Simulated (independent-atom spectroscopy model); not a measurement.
k-ratios are calculated against notional pure-element standards by Monte Carlo with 8000 tracks; absorption is included, secondary fluorescence is not, and H to Be give no line.

Task: At 15 keV and take-off angle 40° a compound of density 3.159 g/cm³ gives the k-ratios Rb Lα 0.494, Te Lα 0.383. It holds only these elements. What is its simplest formula?

Result: The composition follows by iterating the matrix correction: Rb₂Te, with mass fractions Rb 57.3 %, Te 42.7 %. The matrix corrections, mass fraction over k-ratio, are Rb 1.16, Te 1.12; the escaping fractions of the generated X-rays are Rb 0.65, Te 0.86.

Run: 0.75 s of CPU time on 1 thread of Intel(R) Xeon(R) Processor @ 2.60GHz (shared host), peak memory 0.87 GiB. The time includes the standards where they had not yet been cached.
